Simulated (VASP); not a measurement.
Crystal: Al2O3.

```
Al O
1.0
     2.39880    1.38495    4.46271
    -2.39880    1.38495    4.46271
     0.00000   -2.76990    4.46271
Al O
4 6
Direct
  0.69320 0.69320 0.69320
  0.30680 0.30680 0.30680
  0.50000 0.50000 0.50000
  0.00000 0.00000 0.00000
  0.10797 0.39604 0.72036
  0.27964 0.89203 0.60396
  0.60396 0.27964 0.89203
  0.39604 0.72036 0.10797
  0.72036 0.10797 0.39604
  0.89203 0.60396 0.27964
```

Measurements of this composition are mostly on another form, of space group No. 167.

| Item | Value |
| --- | --- |
| Program | VASP 6.6.1 |
| Task | relaxation of cell and atoms |
| Functional | PBE |
| Potentials or basis | VASP PAW PBE potentials, release 64 (Al, O) |
| Cutoff | 600 eV |
| k mesh | 5 × 5 × 5 |
| Occupations | fermi-dirac, width 0.05 eV |
| Spin | no spin polarisation |

At the start: pressure 7.6 GPa; volume 8.90 Å³/atom.

Problem. Where does the relaxation end?

Solution. Over 10 steps the energy falls by 7.0 meV/atom and the volume is 9.19 Å³/atom (+3.4 %); space group R-3 (No. 148, to 0.05 Å).

The path:
```tsv
step	energy change (eV)	largest force (eV/Å)	pressure (GPa)	volume (Å³)
1	0.0000	0.2434	7.63	88.96
2	-0.0023	0.4148	-6.37	94.53
3	-0.0676	0.1085	0.16	91.70
4	-0.0676	0.1022	0.29	91.65
5	-0.0696	0.0247	0.12	91.85
6	-0.0696	0.0271	0.13	91.86
7	-0.0698	0.0167	-0.08	91.97
8	-0.0698	0.0167	-0.06	91.96
9	-0.0698	0.0105	0.02	91.94
10	-0.0698	0.0099	0.03	91.94
```

Final structure:
```
Al O
1.0
     2.42382    1.39939    4.51751
    -2.42382    1.39939    4.51751
     0.00000   -2.79879    4.51751
Al O
4 6
Direct
  0.69341 0.69341 0.69341
  0.30659 0.30659 0.30659
  0.50000 0.50000 0.50000
  0.00000 0.00000 0.00000
  0.10783 0.39621 0.72046
  0.27954 0.89217 0.60379
  0.60379 0.27954 0.89217
  0.39621 0.72046 0.10783
  0.72046 0.10783 0.39621
  0.89217 0.60379 0.27954
```

The PBE cell relaxation behind this (10 atoms in its input) took 3.8 min on one MPI rank of Intel Xeon 6975P-C (Granite Rapids). Command: `mpirun -np 1 vasp_std > vasp.out`. The host was shared, so the time is rough.
